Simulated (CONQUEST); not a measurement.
Crystal: SnS2 (Berndtite-2T).

```
CELL_PARAMETERS angstrom
3.63900 0.00000 0.00000
0.00000 5.86800 0.00000
0.00000 0.00000 6.30293
ATOMIC_POSITIONS crystal
Sn 0.49345 0.00451 0.49508
Sn 0.99345 0.00451 0.99508
S 0.00239 0.74897 0.33016
S 0.50239 0.74897 0.83016
S 0.49968 0.24460 0.16807
S 0.99968 0.24460 0.66807
```

The cell isn't the ideal one: atoms moved at random, drawn with an rms of 0.05 Å.

Base run:

- Program: CONQUEST 1.3
- Functional: PBE
- Potentials or basis: PseudoDojo NC PBE, SZ, linear scaling with L range 16 bohr, grid cutoff 120 Ha
- Occupations: none (density matrix without k points)
- Spin: no spin polarisation

Its results: pressure 21.8 GPa; largest force 2.673 eV/Å.

**Question.** The run is repeated on the same cell with these changes: potentials or basis from PseudoDojo NC PBE, SZ, linear scaling with L range 16 bohr, grid cutoff 120 Ha to PseudoDojo NC PBE, SZ, linear scaling with L range 14 bohr, grid cutoff 120 Ha. What comes out?

**Answer.** Pressure 23.4 GPa; largest force 2.779 eV/Å.

Caveats: the atomic basis is small; the density matrix is cut off at a finite range, which raises the energy and shifts forces and pressure; the basis of atomic orbitals isn't converged, which shifts pressures, moduli and gaps.

Of two timed runs behind this (PBE single point), the shorter took 2 min of wall time and the longer 2.8 min, on one thread of Intel Xeon Platinum 8375C (Ice Lake). Launch command: `OMP_NUM_THREADS=1 Conquest`. The hosts were shared with other jobs, which can slow a run.
